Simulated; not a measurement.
# Pd (P6_3/mmc): settings compared

The runs below take Pd through band structure, single point, equation of state, with PBEsol, LDA.

Program: an electronic-structure code. These are calculated values, not measurements. Logs are shortened: lines on timing, memory, paths and dates and some standing lists are left out, and cuts for length are marked.

## 1. Starting point

It takes space group P6_3/mmc (No. 194, hexagonal). The conventional cell has a = 2.784 Å, b = 2.784 Å, c = 4.629 Å, α = 90.00°, β = 90.00°, γ = 120.00°. Around Pd (site symmetry -6m2) lie 12 Pd at 2.78 to 2.82 Å.

This isn't the form of Pd at room conditions, which is fcc.

## 2. Band structure, PBEsol

File input.yaml:

```yaml
crystal:
  lattice:
    - [2.7836650458, 0.0, 0.0]
    - [-1.3918325229, 2.4107246453, 0.0]
    - [0.0, 0.0, 4.628893]
  atoms:
    - { symbol: Pd, position: [0.3333333333, 0.6666666667, 0.25] }
    - { symbol: Pd, position: [0.6666666667, 0.3333333333, 0.75] }
kpoints:
  mp_grid: { grid: [11, 11, 6] }
  band_path:
    path:
      - [0.0, 0.0, 0.0]
      - [0.5, 0.0, 0.0]
      - [0.3333333333, 0.3333333333, 0.0]
      - [0.0, 0.0, 0.0]
      - [0.0, 0.0, 0.5]
      - [0.5, 0.0, 0.5]
      - [0.3333333333, 0.3333333333, 0.5]
      - [0.0, 0.0, 0.5]
    npoints: 10
scf:
  occupations: { method: fermi_dirac, width: 0.05 }
hamiltonian:
  xc: pbesol
  pseudopotentials: { kind: all_electron, lapw: { basis_error: 0.001 } }
output:
  forces: true
  stress: true
  eigenvalues: true
```

Potentials or basis: all-electron LAPW, scalar-relativistic.

Run with:

```
$ dft run input.yaml --threads 1 --pin off --max-ram 3072MiB --backend cpu --events-out ev --progress --plain --runs-dir out
```

What it wrote:

```text
Warning: RAYON_NUM_THREADS=1 ignored (pool sized by the plan → 1); use --threads N
LAPW: plane waves up to 8.258 Å⁻¹, error target 1.0e-3 eV per atom; small_component_spin mean_spin; Pd in spheres of 1.392 Å, 28 of its electrons in bands, Dirac shells [] (how accurate: hamiltonian.pseudopotentials.lapw.basis_error, Limitations)
Engine: dft, x86_64-unknown-linux-gnu
Pseudopotentials: kind: all_electron
Pseudopotential: Pd, LAPW, valence charge 28, lapw/all_electron/scalar/gaussian/Pd, Koelling and Harmon's equation, gaussian nucleus
Functional definition: PBEsol
  exchange = pbesol_x
  correlation = pbesol_c
Crystal: 2 atoms, lattice volume = 31.063 Å³
Basis set: ecut = 259.83522546725584 eV, 301 PW (Γ), exchange–correlation at level 2
Bands: 34, of which v1, the nominal top of the filled ones, is band 28 counted from 1 (27 counted from 0)
Symmetry: 24 space group operations
Space group: P63/mmc (ITA 194), of the structure as read, at distance tolerance 3.1e-5 Å
k-points: 64 of 726
Non-local potential: Pd, projectors of the file, none
Initial density: superposition of atomic densities (chi_scale 0.1, normalization cell)
Initial wavefunctions: plane waves of lowest kinetic energy (no species holds an atomic orbital)
Functional: x = pbesol(κ = 0.804, μ = 0.12345679012345678), c = pbesol(β = 0.046)
iter 1 solved again at ethr=9.04e-4 eV; its pass at ethr=1.00e-1 eV (dr2=5.06e-1 eV) is discarded
SCF iter   1: F=—  HF=-274483.044109 eV  |F-HF|=—  |Δ(HF+E_count)|=         —  Δρ=5.30e-2  dr2=5.08e-1  ethr=9.04e-4  ⟨swp⟩=2.3  Hψ=13666  notcnv=0
preconditioner: auto → LDOS  [metal: Δε(μ)=0.012 eV  Ē_g=11.017 eV  σ=0.050 eV  W_gap=0.06  n_scr=22 (ndim 8)  ℏωp=29.8 eV  f_vac=0.015  D(μ)=5.93/eV (n_scr^D=110)  β→1.0]
iter 2 solved again at ethr=6.86e-5 eV; its pass at ethr=9.04e-4 eV (dr2=3.84e-2 eV) is discarded
SCF iter   2: F=—  HF=-274483.733048 eV  |F-HF|=—  |Δ(HF+E_count)|=   6.89e-1  Δρ=1.78e-2  dr2=3.84e-2  ethr=6.86e-5  ⟨swp⟩=2.0  Hψ=11252  notcnv=0
preconditioner: auto → Kerker (q_TF=auto, 3.010 Å⁻¹)  [metal: Δε(μ)=0.011 eV  Ē_g=12.585 eV  σ=0.050 eV  W_gap=0.06  n_scr=22 (ndim 8)  ℏωp=29.8 eV  f_vac=0.000  D(μ)=5.68/eV (n_scr^D=98)  β→0.5]
SCF iter   3: F=—  HF=-274480.852108 eV  |F-HF|=—  |Δ(HF+E_count)|=    2.88e0  Δρ=1.42e-2  dr2=4.10e-2  ethr=6.86e-5  ⟨swp⟩=3.0  Hψ=7510  notcnv=0
SCF iter   4: F=—  HF=-274480.853645 eV  |F-HF|=—  |Δ(HF+E_count)|=         —  Δρ=6.08e-3  dr2=1.14e-2  ethr=6.86e-5  ⟨swp⟩=2.0  Hψ=5973  notcnv=0
the basis was enlarged: its passes take 91.6 KiB over the memory plan, 1 of 1 planned eigensolver slots
SCF iter   5: F=—  HF=-274480.856627 eV  |F-HF|=—  |Δ(HF+E_count)|=   2.98e-3  Δρ=1.62e-3  dr2=7.81e-4  ethr=2.03e-5  ⟨swp⟩=2.0  Hψ=6268  notcnv=0
SCF iter   6: F=—  HF=-274480.856638 eV  |F-HF|=—  |Δ(HF+E_count)|=   1.16e-5  Δρ=4.02e-4  dr2=2.94e-5  ethr=1.40e-6  ⟨swp⟩=2.0  Hψ=6290  notcnv=0
SCF iter   7: F=—  HF=-274480.856628 eV  |F-HF|=—  |Δ(HF+E_count)|=   1.06e-5  Δρ=1.42e-4  dr2=4.03e-6  ethr=5.25e-8  ⟨swp⟩=2.0  Hψ=6290  notcnv=0
SCF iter   8: F=—  HF=-274480.856625 eV  |F-HF|=—  |Δ(HF+E_count)|=   2.98e-6  Δρ=4.61e-5  dr2=4.48e-7  ethr=7.20e-9  ⟨swp⟩=2.0  Hψ=6290  notcnv=0
SCF iter   9: F=-274480.856625 eV  HF=-274480.856625 eV  |F-HF|=1.05e-9  |Δ(HF+E_count)|=   9.09e-8  Δρ=7.29e-6  dr2=1.28e-8  ethr=8.01e-10  ⟨swp⟩=2.0  Hψ=6290  notcnv=0
SCF 1 converged in 9 iterations: F = -274480.856625 eV  dr2 = 1.28e-8
NSCF: frozen V_eff on 71 k-points
SCF converged after 9 iterations
Free energy (F): -274480.856625 eV
Harris-Foulkes:  -274480.856625 eV  (|F-HF|=1.05e-9)
Internal energy: -274480.808544 eV  (E = F + TS)
E sigma→0 (E₀):  -274480.832584 eV
Entropy (-TS):   -0.048081 eV (-24.041 meV/atom)
Fermi energy:    19.923665 eV
--- Per-component energies (eV) ---
  E_band       = -6348.667387
  E_kinetic    = 286425.635584
  E_xc         = -7709.686213
  E_electrostatic = -553196.757915  (all electrons and nuclei)
  E_smearing   = -0.048081  (= −TS)
  E_closure    = 0.000000  (closes the sum)
  E_atoms      = -274472.095641  (free atoms, spherical and without spin; not in F)
  Σ components = -274480.856625   (vs F -274480.856625, Δ=0.00e0)
  Basis errors (estimates in eV, not in F): energy 2.4e-4 per atom: plane waves 2.0e-4 (9.9e-5 summed), levels above the bands 1.3e-117, relativity 2.6e-8, radial functions 4.7e-5, core shells 3.8e-8; eigenvalues (radial functions only) 5.2e-6; not estimated: angular momenta, meshes, grids; target (lapw.basis_error) 1.0e-3; muffin-tin radii Pd 1.392 Å
--- Forces (eV/Å), atoms counted from 1 ---
  atom   1  Pd    -0.00000000     0.00000000     0.00000000
  atom   2  Pd     0.00000000    -0.00000000     0.00000000
  max |Σ_I F_I| component: 0.00e0 eV/Å
--- Stress (GPa, compression-positive) ---
      -10.578108      -0.000000       0.000000
       -0.000000     -10.578108       0.000000
        0.000000       0.000000     -10.017674
  P = ⅓ Tr σ = -10.3913 GPa (-103.913 kbar)
--- Band table (eV; the first three rows and the last of 64) ---
  k-point 0: bands = ["-304.3473", "-304.3473", "-304.3473", "-304.3473", "-304.3197", "-304.3197", "-304.3112", "-304.3112", "-304.3112", "-304.3112", "-63.9825", "-63.9429", "-29.8330", "-29.5990", "-29.5990", "-29.5543", "-29.5543", "-29.5071", "13.0510", "14.9357", "17.1821", "17.3717", "17.3717", "17.7015", "17.7015", "18.3540", "18.3540", "19.6950", "19.6950", "20.7886", "26.5025", "36.7694", "38.3159", "39.0836"]
  k-point 1: bands = ["-304.3473", "-304.3473", "-304.3473", "-304.3473", "-304.3197", "-304.3197", "-304.3112", "-304.3112", "-304.3112", "-304.3112", "-63.9799", "-63.9455", "-29.8115", "-29.5960", "-29.5960", "-29.5573", "-29.5573", "-29.5293", "13.2832", "14.9690", "17.1215", "17.3212", "17.3212", "17.6308", "17.6308", "18.5226", "18.5226", "19.6638", "19.6638", "19.8196", "27.8397", "36.3637", "38.5096", "38.5913"]
  k-point 2: bands = ["-304.3473", "-304.3473", "-304.3473", "-304.3473", "-304.3197", "-304.3197", "-304.3112", "-304.3112", "-304.3112", "-304.3112", "-63.9727", "-63.9528", "-29.7526", "-29.5896", "-29.5878", "-29.5878", "-29.5655", "-29.5655", "13.9157", "14.9805", "17.0225", "17.2765", "17.2765", "17.4728", "17.4728", "18.2310", "18.8874", "18.8874", "19.5331", "19.5331", "30.5622", "35.5900", "37.7293", "37.7699"]
  k-point 63: bands = ["-304.3473", "-304.3473", "-304.3473", "-304.3473", "-304.3197", "-304.3197", "-304.3112", "-304.3112", "-304.3112", "-304.3112", "-63.9279", "-63.9279", "-29.8279", "-29.8279", "-29.7557", "-29.7557", "-29.5871", "-29.5871", "15.9797", "15.9797", "16.5773", "16.5773", "17.3167", "17.3167", "18.3114", "18.3114", "19.7719", "19.7719", "25.9767", "25.9767", "28.2479", "28.2479", "29.7635", "29.7635"]
```

Wall time 25 s (1 thread of Intel Xeon at 2.70GHz, shared host); peak memory 0.4 GiB.

Results:

```
Free energy             : -274480.8566 eV
Pressure                : -10.4 GPa
Band gap along the path : none (metal or under the smearing width)
```

Stress tensor (GPa, compression positive):
```
-10.58   0.00   0.00
  0.00 -10.58   0.00
  0.00   0.00 -10.02
```

Levels at the corners of the path, in eV from the Fermi level:
```csv
point,band 24,band 25,band 26,band 27,band 28,band 29,band 30,band 31,band 32,band 33
Γ,-2.22,-2.22,-1.57,-1.57,-0.23,-0.23,0.86,6.58,16.85,18.39
M,-2.02,-1.68,0.00,0.02,0.18,2.48,4.32,9.30,9.61,12.47
K,-2.70,-1.72,-0.48,-0.48,-0.35,5.71,5.90,5.90,11.96,12.91
Γ,-2.22,-2.22,-1.57,-1.57,-0.23,-0.23,0.86,6.58,16.85,18.39
A,-2.59,-2.59,-2.59,-0.66,-0.66,-0.66,-0.66,13.60,13.60,17.30
L,-1.44,-0.45,-0.45,0.11,0.11,2.56,2.56,7.81,7.81,15.95
H,-2.63,-1.70,-1.70,-0.17,-0.17,6.70,6.70,8.43,8.43,8.96
A,-2.59,-2.59,-2.59,-0.66,-0.66,-0.66,-0.66,13.60,13.60,17.30
```

## 3. Single point, LDA, 14.60 Å³/atom (volume scaled by 0.94)

File input.yaml:

```yaml
crystal:
  lattice:
    - [2.7268396102, 0.0, 0.0]
    - [-1.3634198051, 2.3615123745, 0.0]
    - [0.0, 0.0, 4.5343992815]
  atoms:
    - { symbol: Pd, position: [0.3333333333, 0.6666666667, 0.25] }
    - { symbol: Pd, position: [0.6666666667, 0.3333333333, 0.75] }
kpoints:
  mp_grid: { grid: [11, 11, 6] }
scf:
  occupations: { method: fermi_dirac, width: 0.05 }
hamiltonian:
  xc: lda
  pseudopotentials: { kind: all_electron, lapw: { basis_error: 0.001 } }
output:
  forces: true
  stress: true
  eigenvalues: true
```

Potentials or basis: all-electron LAPW, scalar-relativistic.

Run with:

```
$ dft run input.yaml --threads 1 --pin off --max-ram 3072MiB --backend cpu --events-out ev --progress --plain --runs-dir out
```

It took 23 s on 1 thread of Intel Xeon at 2.70GHz, shared host; peak memory 0.4 GiB.

Results (log left out):

```yaml
Free_energy: -274357.0300 eV
Pressure: -5.6 GPa
Band_gap_on_the_k_mesh: none (metal or under the smearing width)
```

## 4. Single point, LDA, 14.91 Å³/atom (volume scaled by 0.96)

Edit input.yaml of step 3 so:

```diff
@@ -2,5 +2,5 @@
   lattice:
-    - [2.7268396102, 0.0, 0.0]
-    - [-1.3634198051, 2.3615123745, 0.0]
-    - [0.0, 0.0, 4.5343992815]
+    - [2.7460433387, 0.0, 0.0]
+    - [-1.3730216694, 2.3781432912, 0.0]
+    - [0.0, 0.0, 4.566332723]
   atoms:
```

Run with:

```
$ dft run input.yaml --threads 1 --pin off --max-ram 3072MiB --backend cpu --events-out ev --progress --plain --runs-dir out
```

It took 21 s on 1 thread of Intel Xeon at 2.70GHz, shared host; peak memory 0.39 GiB.

It converged, with:

- Free energy: -274357.0005 eV
- Pressure: -9.5 GPa
- Band gap on the k mesh: none (metal or under the smearing width)

## 5. Single point, LDA, 15.22 Å³/atom (volume scaled by 0.98)

Edit input.yaml of step 4 so:

```diff
@@ -2,5 +2,5 @@
   lattice:
-    - [2.7460433387, 0.0, 0.0]
-    - [-1.3730216694, 2.3781432912, 0.0]
-    - [0.0, 0.0, 4.566332723]
+    - [2.7649821671, 0.0, 0.0]
+    - [-1.3824910836, 2.3945447978, 0.0]
+    - [0.0, 0.0, 4.597825668]
   atoms:
```

Run with:

```
$ dft run input.yaml --threads 1 --pin off --max-ram 3072MiB --backend cpu --events-out ev --progress --plain --runs-dir out
```

Run time: 23 s. Hardware: 1 thread of Intel Xeon at 2.70GHz, shared host; peak memory 0.39 GiB.

Results (log left out):

```yaml
Free_energy: -274356.9572 eV
Pressure: -12.8 GPa
Band_gap_on_the_k_mesh: none (metal or under the smearing width)
```

## 6. Single point, LDA, 15.53 Å³/atom

Edit input.yaml of step 5 so:

```diff
@@ -2,5 +2,5 @@
   lattice:
-    - [2.7649821671, 0.0, 0.0]
-    - [-1.3824910836, 2.3945447978, 0.0]
-    - [0.0, 0.0, 4.597825668]
+    - [2.7836650458, 0.0, 0.0]
+    - [-1.3918325229, 2.4107246453, 0.0]
+    - [0.0, 0.0, 4.628893]
   atoms:
```

Potentials or basis: all-electron LAPW, scalar-relativistic.

Run with:

```
$ dft run input.yaml --threads 1 --pin off --max-ram 3072MiB --backend cpu --events-out ev --progress --plain --runs-dir out
```

Wall time 19 s (1 thread of Intel Xeon at 2.70GHz, shared host); peak memory 0.4 GiB.

The run converged. Its results:

```yaml
Free_energy: -274356.9018 eV
Pressure: -15.7 GPa
Band_gap_on_the_k_mesh: none (metal or under the smearing width)
```

## 7. Single point, LDA, 15.84 Å³/atom (volume scaled by 1.02)

Edit input.yaml of step 6 so:

```diff
@@ -2,5 +2,5 @@
   lattice:
-    - [2.7836650458, 0.0, 0.0]
-    - [-1.3918325229, 2.4107246453, 0.0]
-    - [0.0, 0.0, 4.628893]
+    - [2.8021004509, 0.0, 0.0]
+    - [-1.4010502255, 2.4266901745, 0.0]
+    - [0.0, 0.0, 4.6595488139]
   atoms:
```

Run with:

```
$ dft run input.yaml --threads 1 --pin off --max-ram 3072MiB --backend cpu --events-out ev --progress --plain --runs-dir out
```

Wall time 20 s (1 thread of Intel Xeon at 2.70GHz, shared host); peak memory 0.39 GiB.

The run converged. Its results:

```
Free energy            : -274356.8360 eV
Pressure               : -18.2 GPa
Band gap on the k mesh : none (metal or under the smearing width)
```

## 8. Single point, LDA, 16.15 Å³/atom (volume scaled by 1.04)

Edit input.yaml of step 7 so:

```diff
@@ -2,5 +2,5 @@
   lattice:
-    - [2.8021004509, 0.0, 0.0]
-    - [-1.4010502255, 2.4266901745, 0.0]
-    - [0.0, 0.0, 4.6595488139]
+    - [2.8202964182, 0.0, 0.0]
+    - [-1.4101482091, 2.4424483444, 0.0]
+    - [0.0, 0.0, 4.6898064722]
   atoms:
```

Run with:

```
$ dft run input.yaml --threads 1 --pin off --max-ram 3072MiB --backend cpu --events-out ev --progress --plain --runs-dir out
```

Wall time 20 s (1 thread of Intel Xeon at 2.70GHz, shared host); peak memory 0.39 GiB.

Results (log left out):

```yaml
Free_energy: -274356.7613 eV
Pressure: -20.3 GPa
Band_gap_on_the_k_mesh: none (metal or under the smearing width)
```

## 9. Single point, LDA, 16.46 Å³/atom (volume scaled by 1.06)

Edit input.yaml of step 8 so:

```diff
@@ -2,5 +2,5 @@
   lattice:
-    - [2.8202964182, 0.0, 0.0]
-    - [-1.4101482091, 2.4424483444, 0.0]
-    - [0.0, 0.0, 4.6898064722]
+    - [2.838260574, 0.0, 0.0]
+    - [-1.419130287, 2.4580057597, 0.0]
+    - [0.0, 0.0, 4.7196786564]
   atoms:
```

Potentials or basis: all-electron LAPW, scalar-relativistic.

Run with:

```
$ dft run input.yaml --threads 1 --pin off --max-ram 3072MiB --backend cpu --events-out ev --progress --plain --runs-dir out
```

It took 19 s on 1 thread of Intel Xeon at 2.70GHz, shared host; peak memory 0.39 GiB.

Results (log left out):

* Free energy: -274356.6790 eV
* Pressure: -22.1 GPa
* Band gap on the k mesh: none (metal or under the smearing width)

## 10. Equation of state, LDA

Potentials or basis: all-electron LAPW, scalar-relativistic.

No new run: the results of the series are fitted here.

Results:

```
Equilibrium volume                        : 14.22 Å³/atom (rough: see the caveat)
Bulk modulus at fixed shape and positions : 227 GPa (rough)
```

Energy against volume, from the lowest point:
```tsv
volume (Å³/atom)	energy (meV/atom)
14.600	0.00
14.910	14.71
15.221	36.37
15.531	64.07
15.842	96.96
16.153	134.31
16.463	175.48
```

Caveat: the minimum lies near or beyond the end of the volumes run; the cell was scaled at fixed shape and fractional positions, which overstates the stiffness of a crystal with free parameters, most of all of layers and chains.
